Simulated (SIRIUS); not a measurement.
# Th (Im-3m) in SIRIUS: further runs

The runs below take Th through single point, with PBEsol+U, PBE.

Program: SIRIUS 7.10.0. These are calculated values, not measurements. Logs are shortened: lines on timing, memory, paths and dates and some standing lists are left out, and cuts for length are marked. The log counts tension as positive stress, the text compression.

### Step 1. Starting point

The structure is cubic, space group Im-3m (No. 229). The conventional cell has a = 4.110 Å, b = 4.110 Å, c = 4.110 Å, α = 90.00°, β = 90.00°, γ = 90.00°. Th (site symmetry m-3m) is surrounded by 8 Th at 3.56 Å.

This isn't the form of Th at room conditions, which is fcc.

### Step 2. Single point, PBEsol+U

File sirius.json:

```json
{
  "control": {
    "processing_unit": "cpu",
    "verbosity": 2,
    "num_bands_to_print": 19,
    "print_forces": true,
    "print_stress": true
  },
  "parameters": {
    "electronic_structure_method": "pseudopotential",
    "xc_functionals": ["XC_GGA_X_PBE_SOL", "XC_GGA_C_PBE_SOL"],
    "gk_cutoff": 8.4,
    "pw_cutoff": 16.8,
    "ngridk": [9, 9, 9],
    "shiftk": [0, 0, 0],
    "smearing": "fermi_dirac",
    "smearing_width": 0.0018374661,
    "num_bands": 19,
    "num_mag_dims": 0,
    "num_dft_iter": 100,
    "energy_tol": 1e-08,
    "density_tol": 1e-06,
    "hubbard_correction": true
  },
  "iterative_solver": {
    "type": "davidson",
    "min_tolerance": 1e-09,
    "tolerance_scale": [0.1, 0.25]
  },
  "mixer": {
    "type": "anderson",
    "beta": 0.7,
    "max_history": 8
  },
  "settings": {
    "tol_ne": 1e-10,
    "pseudo_grid_cutoff": 6.5
  },
  "unit_cell": {
    "lattice_vectors": [
      [-3.883387186106, 3.883387186106, 3.883387186106],
      [3.883387186106, -3.883387186106, 3.883387186106],
      [3.883387186106, 3.883387186106, -3.883387186106]
    ],
    "atom_coordinate_units": "lattice",
    "atom_types": ["Th"],
    "atom_files": {
      "Th": "Th.json"
    },
    "atoms": {
      "Th": [
        [0.0, 0.0, 0.0]
      ]
    }
  },
  "hubbard": {
    "simplified": true,
    "hubbard_subspace_method": "full_orthogonalization",
    "local": [
      {
        "atom_type": "Th",
        "n": 5,
        "l": 3,
        "U": 0.29399458,
        "J": 0.0,
        "total_initial_occupancy": 1
      }
    ]
  }
}
```

Potentials or basis: in-house norm-conserving actinide files, PBE (scalar relativistic).

Run with:

```sh
> upf_to_json Th.upf
> # the labels of the atomic orbitals (3D, 4S, ...) are then added to the .json files where the converter dropped them
> OMP_NUM_THREADS=1 sirius.scf --input=sirius.json --output=out.json --task=0
```

Standard output:

```text
[... set-up lines left out ...]
[find] | SCF iteration   1 out of 100|
[find] +------------------------------+
[diagonalize] iterative solver tolerance (occupied, empty): 0.000356442 0.000356442
[diagonalize] average number of iterations: 2.74286
[... band energies of this cycle ...]
[occ.mtrx] atom : Th level : 5 l: 3
[occ.mtrx] ----------------------------------------------------------------------
[occ.mtrx]    0.00503   0.00503   0.00503   0.00630   0.00896   0.00896   0.00896
[occ.mtrx] ----------------------------------------------------------------------
[occ.mtrx]    0.00650  -0.00000  -0.00191   0.00000  -0.00000   0.00000   0.00000
[occ.mtrx]   -0.00000   0.00630  -0.00000  -0.00000   0.00000   0.00000   0.00000
[occ.mtrx]   -0.00191  -0.00000   0.00749   0.00000   0.00000  -0.00000  -0.00000
[occ.mtrx]    0.00000  -0.00000   0.00000   0.00503  -0.00000  -0.00000   0.00000
[occ.mtrx]   -0.00000   0.00000   0.00000  -0.00000   0.00749   0.00000   0.00191
[occ.mtrx]    0.00000   0.00000   0.00000   0.00000   0.00000   0.00896   0.00000
[occ.mtrx]    0.00000   0.00000  -0.00000   0.00000   0.00191   0.00000   0.00650
[occ.mtrx] ----------------------------------------------------------------------
[occ.mtrx] Atom charge (total) 0.09654
[find] Charges and magnetic moments
[find] --------------------------------------------------------------------------------
[find] total charge          : 22.000000
[find] Energy
[find] --------------------------------------------------------------------------------
[... 9 lines left out ...]
[find] PAW contribution               :       0.00000000
[find] smearing (-TS)                 :      -0.00042964
[find] SCF correction                 :       0.05097283
[find] Hubbard energy                 :       0.02749338 (Ha),       0.05498676 (Ry)
[find] Hubbard one-el contribution    :       0.02711010 (Ha),       0.05422019 (Ry)
[find] Total energy                   :    -173.28800850 (Ha),    -346.57601701 (Ry)
[find] Free energy (E-TS)             :    -173.28843815 (Ha),    -346.57687629 (Ry)
[find] band gap (eV)                  :       0.00000000
[find] Efermi                         :       0.64828005
[find] iteration : 1, RMS : 5.943540792215e-04, energy difference : -3.311866434615e-03
[find] Hartree energy of density residual : 1.195860088157e-05
[find] | SCF iteration   2 out of 100|
[diagonalize] iterative solver tolerance (occupied, empty): 5.94354e-05 5.94354e-05
[diagonalize] average number of iterations: 3.51429
[occ.mtrx] Atom charge (total) 0.09417
[... levels, occupations and energy terms ...]
[find] Total energy                   :    -173.28807944 (Ha),    -346.57615888 (Ry)
[find] Free energy (E-TS)             :    -173.28850635 (Ha),    -346.57701269 (Ry)
[find] band gap (eV)                  :       0.00000000
[find] Efermi                         :       0.64863665
[find] iteration : 2, RMS : 1.754369083383e-04, energy difference : -7.093761215060e-05
[find] Hartree energy of density residual : 3.510858209175e-08
[find] | SCF iteration   3 out of 100|
[diagonalize] iterative solver tolerance (occupied, empty): 1.48589e-05 1.48589e-05
[diagonalize] average number of iterations: 4.77143
[occ.mtrx] Atom charge (total) 0.09261
[find] Total energy                   :    -173.28795470 (Ha),    -346.57590940 (Ry)
[find] Free energy (E-TS)             :    -173.28838034 (Ha),    -346.57676068 (Ry)
[find] band gap (eV)                  :       0.00000000
[find] Efermi                         :       0.64871829
[find] iteration : 3, RMS : 2.317210443354e-05, energy difference : 1.247392034145e-04
[find] Hartree energy of density residual : 3.006389281743e-09
[find] | SCF iteration   4 out of 100|
[... 84 lines left out ...]
[find] Free energy (E-TS)             :    -173.28839641 (Ha),    -346.57679281 (Ry)
[find] band gap (eV)                  :       0.00000000
[find] Efermi                         :       0.64871635
[... 17 lines left out ...]
[diagonalize] iterative solver tolerance (occupied, empty): 1e-09 1e-09
[diagonalize] average number of iterations: 1
[diagonalize] Lowest band energies
[diagonalize] ik:    0   -2.460074   -2.460074   -2.459763   -2.459763   -2.459763   -0.833171    0.018426    0.018426    0.018426    0.462099    0.677069    0.677069    0.677069    0.779143    0.779143    0.809828    0.809828    0.809828    0.876593
[diagonalize] ik:    1   -2.460074   -2.460074   -2.459763   -2.459760   -2.459755   -0.832421    0.008757    0.015622    0.018332    0.480412    0.664670    0.671770    0.693366    0.754163    0.771252    0.820289    0.824646    0.838288    0.874175
[diagonalize] ik:    2   -2.460075   -2.460074   -2.459764   -2.459752   -2.459738   -0.830509   -0.013329    0.008903    0.018112    0.519453    0.639965    0.659565    0.738370    0.753381    0.767720    0.839880    0.845693    0.860120    0.868289
[diagonalize] ik:    3   -2.460077   -2.460077   -2.459765   -2.459745   -2.459722   -0.828318   -0.035219    0.001906    0.017894    0.536898    0.618134    0.685907    0.777110    0.778093    0.797604    0.850767    0.851051    0.855708    0.868877
[diagonalize] ik:    4   -2.460081   -2.460078   -2.459767   -2.459741   -2.459715   -0.826919   -0.047953   -0.002292    0.017773    0.532251    0.606015    0.746411    0.789305    0.800593    0.831286    0.836181    0.841351    0.863882    0.872416
[diagonalize] ...
[diagonalize] ik:   30   -2.460083   -2.460083   -2.459735   -2.459722   -2.459717   -0.823654   -0.036052   -0.024149   -0.005744    0.578054    0.597929    0.663184    0.754433    0.824563    0.828326    0.871673    0.872850    0.880185    0.882377
[diagonalize] ik:   31   -2.460083   -2.460081   -2.459724   -2.459724   -2.459723   -0.823955   -0.028190   -0.016826   -0.016826    0.571997    0.594861    0.736399    0.736399    0.775647    0.784164    0.872109    0.872109    0.879291    0.886443
[diagonalize] ik:   32   -2.460086   -2.460085   -2.459725   -2.459721   -2.459717   -0.822976   -0.032719   -0.021473   -0.018111    0.558696    0.574688    0.744258    0.744621    0.820696    0.828980    0.874221    0.875056    0.881189    0.885008
[diagonalize] ik:   33   -2.460087   -2.460087   -2.459723   -2.459718   -2.459718   -0.822561   -0.029065   -0.029065   -0.018515    0.555894    0.555894    0.740147    0.817888    0.817888    0.823811    0.876252    0.876252    0.881944    0.883692
[diagonalize] ik:   34   -2.460090   -2.460089   -2.459718   -2.459718   -2.459718   -0.822212   -0.027904   -0.026141   -0.026141    0.541057    0.545892    0.815204    0.815204    0.816725    0.828176    0.879296    0.879296    0.882446    0.890455
[occ.mtrx] atom : Th level : 5 l: 3
[occ.mtrx] ----------------------------------------------------------------------
[occ.mtrx]    0.00469   0.00469   0.00469   0.00602   0.00842   0.00842   0.00842
[occ.mtrx] ----------------------------------------------------------------------
[occ.mtrx]    0.00609  -0.00000  -0.00180   0.00000  -0.00000   0.00000   0.00000
[occ.mtrx]   -0.00000   0.00602  -0.00000  -0.00000   0.00000   0.00000   0.00000
[occ.mtrx]   -0.00180  -0.00000   0.00702   0.00000   0.00000  -0.00000  -0.00000
[occ.mtrx]    0.00000  -0.00000   0.00000   0.00469  -0.00000  -0.00000   0.00000
[occ.mtrx]   -0.00000   0.00000   0.00000  -0.00000   0.00702   0.00000   0.00180
[occ.mtrx]    0.00000   0.00000  -0.00000   0.00000   0.00000   0.00842   0.00000
[occ.mtrx]    0.00000   0.00000  -0.00000   0.00000   0.00180   0.00000   0.00609
[occ.mtrx] ----------------------------------------------------------------------
[occ.mtrx] Atom charge (total) 0.09071
[find] Charges and magnetic moments
[find] --------------------------------------------------------------------------------
[find] total charge          : 22.000000
[find] Energy
[find] --------------------------------------------------------------------------------
[... 5 lines left out ...]
[find] one-electron contribution      :     -78.87969899 (Ha),    -157.75939799 (Ry)
[find] hartree contribution           :      36.75596049
[find] xc contribution                :     -17.78490719
[find] ewald contribution             :    -113.39256847
[find] PAW contribution               :       0.00000000
[find] smearing (-TS)                 :      -0.00042505
[find] SCF correction                 :       0.00000151
[find] Hubbard energy                 :       0.01324126 (Ha),       0.02648252 (Ry)
[find] Hubbard one-el contribution    :       0.01314867 (Ha),       0.02629735 (Ry)
[find] Total energy                   :    -173.28797140 (Ha),    -346.57594279 (Ry)
[find] Free energy (E-TS)             :    -173.28839645 (Ha),    -346.57679289 (Ry)
[find] band gap (eV)                  :       0.00000000
[find] Efermi                         :       0.64871648
[find] iteration : 14, RMS : 2.162153244839e-07, energy difference : 3.682146143547e-09
[find] Hartree energy of density residual : 8.314001933939e-13
[find] bands are converged : true
[find] iterative solver converged : true
[find] converged after 15 SCF iterations!
[find] Charges and magnetic moments
[find] --------------------------------------------------------------------------------
[find] total charge          : 22.000000
[find] Energy
[find] --------------------------------------------------------------------------------
[find] valence_eval_sum               :     -23.95491241
[find] <rho|V^{XC}>                   :     -18.60028308
[find] <rho|E^{XC}>                   :     -17.78490719
[find] <mag|B^{XC}>                   :       0.00000000
[find] <rho|V^{H}>                    :      73.51192099
[find] one-electron contribution      :     -78.87969899 (Ha),    -157.75939799 (Ry)
[find] hartree contribution           :      36.75596049
[find] xc contribution                :     -17.78490719
[find] ewald contribution             :    -113.39256847
[find] PAW contribution               :       0.00000000
[find] smearing (-TS)                 :      -0.00042505
[find] SCF correction                 :       0.00000151
[find] Hubbard energy                 :       0.01324126 (Ha),       0.02648252 (Ry)
[find] Hubbard one-el contribution    :       0.01314867 (Ha),       0.02629735 (Ry)
[find] Total energy                   :    -173.28797140 (Ha),    -346.57594279 (Ry)
[find] Free energy (E-TS)             :    -173.28839645 (Ha),    -346.57679289 (Ry)
[find] band gap (eV)                  :       0.00000000
[find] Efermi                         :       0.64871648
[ground_state] === stress tensor components [kbar] ===
[ground_state] === stress_kin ===
[ground_state] -51310.308491   -0.000000   -0.000000
[ground_state]    -0.000000-51310.308491    0.000000
[ground_state]    -0.000000    0.000000-51310.308491
[ground_state] === stress_har ===
[ground_state] -15387.641370   -0.000000   -0.000000
[ground_state]    -0.000000-15387.641370    0.000000
[ground_state]    -0.000000    0.000000-15387.641370
[ground_state] === stress_ewald ===
[ground_state] 47471.053789    0.000000    0.000000
[ground_state]     0.00000047471.053789   -0.000000
[ground_state]     0.000000   -0.00000047471.053789
[ground_state] === stress_vloc ===
[ground_state]  2583.029824    0.000000    0.000000
[ground_state]     0.000000 2583.029824   -0.000000
[ground_state]     0.000000   -0.000000 2583.029824
[ground_state] === stress_xc ===
[ground_state]  1096.208269    0.000000    0.000000
[ground_state]     0.000000 1096.208269   -0.000000
[ground_state]     0.000000   -0.000000 1096.208269
[ground_state] === stress_core ===
[ground_state]  5405.867289    0.000000    0.000000
[ground_state]     0.000000 5405.867289   -0.000000
[ground_state]     0.000000   -0.000000 5405.867289
[ground_state] === stress_nonloc ===
[ground_state] 10140.804419    0.000000    0.000000
[ground_state]     0.00000010140.804419   -0.000000
[ground_state]     0.000000   -0.00000010140.804419
[ground_state] === stress_us_nl ===
[ground_state] 10140.804419    0.000000    0.000000
[ground_state]     0.00000010140.804419   -0.000000
[ground_state]     0.000000   -0.00000010140.804419
[ground_state] === stress_hubbard ===
[ground_state]   -10.714529   -0.000000   -0.000000
[ground_state]    -0.000000  -10.714529    0.000000
[ground_state]    -0.000000    0.000000  -10.714529
[ground_state] === stress_total ===
[ground_state]   -11.700800    0.000000   -0.000000
[ground_state]     0.000000  -11.700800   -0.000000
[ground_state]    -0.000000   -0.000000  -11.700800
[ground_state] ==== total Forces in Ha/bohr =====
[ground_state] atom:    0, force:       0.0000000      0.0000000      0.0000000
[ground_state] ==== ultrasoft contribution from Qij =====
[ground_state] atom:    0, force:       0.0000000      0.0000000      0.0000000
[ground_state] ==== non-local contribution from Beta-projector =====
[ground_state] atom:    0, force:       0.0000000      0.0000000      0.0000000
[ground_state] ==== contribution from local potential =====
[ground_state] atom:    0, force:       0.0000000      0.0000000      0.0000000
[ground_state] ==== contribution from core density =====
[ground_state] atom:    0, force:       0.0000000      0.0000000      0.0000000
[ground_state] ==== Ewald forces from ions =====
[ground_state] atom:    0, force:       0.0000000      0.0000000      0.0000000
[ground_state] ==== contribution from Hubbard correction =====
[ground_state] atom:    0, force:       0.0000000      0.0000000      0.0000000
[~DFT_ground_state] local op. applied: 23419
[~DFT_ground_state] evp. work count: 5243.49
[~DFT_ground_state] number of iterative solver steps: 1965
```

Run time: 59 s. Hardware: 1 thread of Arm Neoverse V1, shared host; peak memory 0.44 GiB.

Results:

| Property | Result |
| --- | --- |
| Free energy | -4715.4175 eV |
| Pressure | 1.2 GPa |
| Band gap on the k mesh | none (metal or under the smearing width) |

Eigenvalues of the final occupation matrices:
```tsv
site	spin	trace	eigenvalues
site 1	1	0.05	0.00 0.00 0.00 0.01 0.01 0.01 0.01
```

Caveat: the potentials were made for another functional, which shifts forces and pressure; spin-orbit coupling is left out, which moves the levels of the heavy elements; U without spin polarisation on a metal has little footing; the U is typed as a test and isn't derived for this compound.

(Part 1 of 2 ends here.)
